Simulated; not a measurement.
# InCl3: the cost of one run

Computed with an electronic-structure code (DFT PBE, scalar-relativistic, plane waves, PAW, unless a step's input says otherwise).

### 1 The system as given

Symmetry: P6_3/mmc, No. 194, hexagonal system. Conventional cell: a = 9.589 Å, b = 9.589 Å, c = 3.411 Å, α = 90.00°, β = 90.00°, γ = 120.00°. In (site symmetry -6m2) has 6 Cl at 2.56 Å as nearest neighbours. Cl (site symmetry mm2) has 2 In at 2.56 Å as nearest neighbours.

Structure file:

```cif
data_structure
_symmetry_space_group_name_H-M 'P6_3/mmc'
_symmetry_Int_Tables_number 194
_cell_length_a 9.5887
_cell_length_b 9.5887
_cell_length_c 3.4114
_cell_angle_alpha 90.000
_cell_angle_beta 90.000
_cell_angle_gamma 120.000
_cell_volume 271.64
loop_
_atom_site_label
_atom_site_type_symbol
_atom_site_symmetry_multiplicity
_atom_site_Wyckoff_symbol
_atom_site_fract_x
_atom_site_fract_y
_atom_site_fract_z
_atom_site_occupancy
In1 In 2 d 0.66667 0.33333 0.25000 1
Cl1 Cl 6 h 0.78184 0.21816 0.75000 1
```

The structure comes from the Materials Project (structure only).

### 2 Ground state at the listed geometry

input.yaml reads:

```yaml
crystal:
  lattice:
    - [9.5886843364, 0.0, 0.0]
    - [-4.7943421682, 8.3040442242, 0.0]
    - [0.0, 0.0, 3.4114467418]
  atoms:
    - { symbol: In, position: [0.66666667, 0.33333333, 0.25] }
    - { symbol: In, position: [0.33333333, 0.66666667, 0.75] }
    - { symbol: Cl, position: [0.78183749, 0.21816251, 0.75] }
    - { symbol: Cl, position: [0.43632502, 0.21816251, 0.75] }
    - { symbol: Cl, position: [0.78183749, 0.56367498, 0.75] }
    - { symbol: Cl, position: [0.21816251, 0.78183749, 0.25] }
    - { symbol: Cl, position: [0.56367498, 0.78183749, 0.25] }
    - { symbol: Cl, position: [0.21816251, 0.43632502, 0.25] }
basis:
  ecutwfc: 500
  fft_grid_basis: typed
kpoints:
  mp_grid: { grid: [3, 3, 8] }
hamiltonian:
  xc: pbe
  pseudopotentials: { kind: paw }
scf:
  occupations: { method: gaussian, width: 0.05 }
output:
  forces: true
  stress: true
  eigenvalues: true
  bader: true
  write_density: true
  volumetric_format: npy
  elf: true
```

Launch:

```console
$ dft run input.yaml --threads 2 --pin off --max-ram 4096MiB --backend cpu --events-out ev --progress --plain --runs-dir out
```

Q: Estimate wall time and peak memory on 2 threads of Intel Xeon at 2.50GHz (Skylake/Cascade Lake), shared host.

About 86 s, with a peak of 0.65 GiB.
